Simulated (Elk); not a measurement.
## Where the states of DyAs lie

```cif
data_structure
_symmetry_space_group_name_H-M 'P 1'
_symmetry_Int_Tables_number 1
_cell_length_a 4.0871
_cell_length_b 4.0871
_cell_length_c 4.0871
_cell_angle_alpha 60.000
_cell_angle_beta 60.000
_cell_angle_gamma 60.000
_cell_volume 48.28
loop_
_atom_site_label
_atom_site_type_symbol
_atom_site_fract_x
_atom_site_fract_y
_atom_site_fract_z
_atom_site_occupancy
Dy1 Dy 0.00000 0.00000 0.00000 1
As1 As 0.50000 0.50000 0.50000 1
```

The runs use the primitive cell with vectors (0.000, 2.890, 2.890), (2.890, 0.000, 2.890), (2.890, 2.890, 0.000) Å, to which the k mesh refers.

Conventional cell: a = 5.780 Å, b = 5.780 Å, c = 5.780 Å, α = 90.00°, β = 90.00°, γ = 90.00°. Dy (atom 1) is surrounded by 6 As at 2.89 Å. As (atom 2) is surrounded by 6 Dy at 2.89 Å.

The cell comes from COD entry 9008623, which wasn't checked; take it as a given geometry.

Where the f shell is localised, expect the real compound to differ from this run without U.

Runs of this kind can end on a higher state of the open shell or of the magnetic order, so this needn't be the ground state of the method.

Spin–orbit coupling is left out, though it moves levels of the heavy atoms by tenths of an eV or more.

The calculation used DFT, PBE, all-electron APW+lo, Dirac cores, scalar-relativistic bands in Elk 11.2.3 with local patches.

Settings: a Γ-centred 10×10×10 k mesh, Fermi–Dirac smearing of 0.0272 eV, R·Kmax = 8 on the mean sphere radius, lmax = 10, spin-polarised from start moments Dy1 up, ending with a cell moment of 4.89 μB; no run of a second program bears this one out, and levels, gaps and moments can depend on Elk's basis and start.

States per eV and cell, averaged over 0.4 eV, from -10.9 to 6.6 eV, with energies (bin centres) from the Fermi level; empty bins are left out. The partial columns, the largest 4 alone, are parts inside the muffin-tin spheres by angular momentum, or the part between the spheres (interstitial), summed over atoms of an element and both spins.

```tsv
E (eV)	spin-up	spin-down	Dy f	interstitial	Dy d	As p
-10.8	0.03	0.01	0.00	0.01	0.00	0.00
-10.4	0.14	0.10	0.00	0.08	0.00	0.00
-10.1	0.44	0.32	0.00	0.23	0.01	0.00
-9.7	1.30	1.12	0.01	0.65	0.05	0.00
-9.3	0.69	0.99	0.01	0.44	0.04	0.00
-8.9	0.00	0.05	0.00	0.01	0.00	0.00
-4.3	0.03	0.00	0.00	0.02	0.00	0.01
-3.9	3.23	0.07	2.91	0.23	0.02	0.11
-3.5	8.55	0.29	8.00	0.48	0.05	0.24
-3.1	4.68	0.62	4.09	0.65	0.08	0.36
-2.7	2.64	0.77	1.92	0.78	0.10	0.46
-2.3	1.38	0.55	0.94	0.52	0.06	0.32
-2.0	0.86	0.55	0.06	0.66	0.14	0.46
-1.6	1.71	1.75	0.12	1.50	0.48	1.22
-1.2	1.37	2.06	0.27	1.36	0.46	1.22
-0.8	0.81	1.54	0.84	0.66	0.18	0.61
-0.4	0.45	2.46	2.35	0.26	0.07	0.21
0.0	0.17	4.91	4.63	0.24	0.08	0.11
0.4	0.09	2.91	2.57	0.21	0.09	0.10
0.7	0.10	4.90	4.58	0.24	0.09	0.07
1.1	0.16	2.61	2.45	0.16	0.08	0.07
1.5	0.25	0.17	0.06	0.18	0.12	0.05
1.9	0.38	0.25	0.05	0.28	0.21	0.06
2.3	0.47	0.35	0.04	0.37	0.30	0.06
2.7	0.60	0.45	0.04	0.46	0.40	0.08
3.1	0.72	0.55	0.04	0.54	0.51	0.08
3.4	0.70	0.67	0.04	0.56	0.59	0.07
3.8	1.01	0.66	0.03	0.64	0.79	0.07
4.2	1.42	0.77	0.03	0.77	1.12	0.09
4.6	1.68	1.20	0.03	0.96	1.50	0.11
5.0	1.25	1.49	0.03	0.89	1.41	0.13
5.4	1.20	1.63	0.03	0.88	1.49	0.17
5.8	1.22	1.03	0.02	0.71	1.12	0.16
6.1	0.96	1.43	0.03	0.80	1.11	0.17
6.5	0.80	1.13	0.03	0.73	0.73	0.14
```

(1) Which of the resolved shells contributes most within 0.3 eV of the Fermi level?

(2) Where is the centre of the filled Dy f states between -15 eV and the top of the filled states?

## Answers

(1) Dy f, with 90 % of all states there; As p follows with 2 %.

(2) -2.60 eV from the Fermi level.

Time and hardware: the Elk run behind this (2 atoms in its input) took 5.6 min of wall time on one thread (processor not recorded).
